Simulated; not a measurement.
## ScS under changes of volume

One of the cells (17.233 Å³/atom); the others are scaled copies at fixed shape and fractional positions:

```
Sc S
1.0
     0.00000    2.58300    2.58300
     2.58300    0.00000    2.58300
     2.58300    2.58300    0.00000
Sc S
1 1
Direct
  0.50000 0.50000 0.50000
  0.00000 0.00000 0.00000
```

```yaml
Program: an electronic-structure code
Functional: CAM-B3LYP
Potentials_or_basis: built-in PAW
Cutoff: "420 eV (not typed: the program's choice for these potentials)"
k_mesh: 5 × 5 × 5
Occupations: fermi-dirac, width 0.05 eV
Spin: no spin polarisation
```

| volume (Å³/atom) | energy over the lowest point (meV/atom) | pressure (GPa) |
| --- | --- | --- |
| 16.199 | 44.69 | 11.0 |
| 16.544 | ? | ? |
| 16.889 | 10.70 | 5.0 |
| 17.233 | 2.73 | 2.5 |
| 17.578 | 0.00 | 0.1 |
| 17.923 | 1.99 | -2.0 |
| 18.267 | 8.26 | -3.8 |

Q: What does the run at 16.544 Å³/atom give?

A: Energy over the lowest point 24.48 meV/atom; pressure 7.8 GPa.

Worked out: A Birch-Murnaghan fit of order 3 (a polynomial in V^(-2/3)) to the other rows has its minimum at 17.60 Å³/atom with B0 = V·E''(V) = 112 GPa and B' = 4.1. It gives 24.48 meV/atom at 16.544 Å³/atom, against the run's 24.48, and -dE/dV = 7.8 GPa, against 7.8.

Energies are extrapolated to zero smearing.

Caveats: all runs use coarse meshes; the PAW data sets come from PBE, with cores solved anew for the run's functional, which leaves a small shift of forces and pressure; the thresholds are loose for stress.

Timing: 7 timed runs behind this (CAM-B3LYP single point; inputs of 2 atoms) took 12 to 14 s of wall time each (median 12 s), on 2 threads of Arm Neoverse V1. Launch command: `dft run input.yaml --threads 2 --pin off --max-ram 5632MiB --backend cpu --events-out ev --progress --plain --runs-dir out`. The hosts were shared, and the program was a development build.
